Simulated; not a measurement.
Input and command of a plane-wave DFT calculation:

```yaml
crystal:
  lattice:
    - [2.3795714516, 1.3738462181, 4.331635813]
    - [-2.3795714516, 1.3738462181, 4.331635813]
    - [0.0, -2.7476924363, 4.331635813]
  atoms:
    - { symbol: Al, position: [0.8490308241, 0.8490308241, 0.8490308241] }
    - { symbol: Al, position: [0.6451976843, 0.6451976843, 0.6451976843] }
    - { symbol: Al, position: [0.1509691759, 0.1509691759, 0.1509691759] }
    - { symbol: Al, position: [0.3548023157, 0.3548023157, 0.3548023157] }
    - { symbol: O, position: [0.0558211143, 0.4430501175, 0.7515799437] }
    - { symbol: O, position: [0.7515799437, 0.0558211143, 0.4430501175] }
    - { symbol: O, position: [0.4430501175, 0.7515799437, 0.0558211143] }
    - { symbol: O, position: [0.9441788857, 0.5569498825, 0.2484200563] }
    - { symbol: O, position: [0.2484200563, 0.9441788857, 0.5569498825] }
    - { symbol: O, position: [0.5569498825, 0.2484200563, 0.9441788857] }
basis:
  ecutwfc: 500
kpoints:
  mp_grid: { grid: [6, 6, 6] }
hamiltonian:
  xc: r2scan
scf:
  occupations: { method: gaussian, width: 0.05 }
output:
  forces: true
  stress: true
  eigenvalues: true
```

```bash
dft run input.yaml --threads 2 --pin off --max-ram 5120MiB --backend cpu --events-out ev --progress --plain --runs-dir out
```

Processor: AMD EPYC 9R45 96-Core Processor (Zen 5), 2 threads, on a host shared with other jobs.

Estimate time, memory and problem size.

About 3.5 s on 2 threads of AMD EPYC 9R45 96-Core Processor (Zen 5), with other jobs on the host, peak memory 0.72 GiB. It solves 34 bands at 40 k points (the mesh reduced by symmetry) with about 2169 plane waves, in 8 SCF iterations.
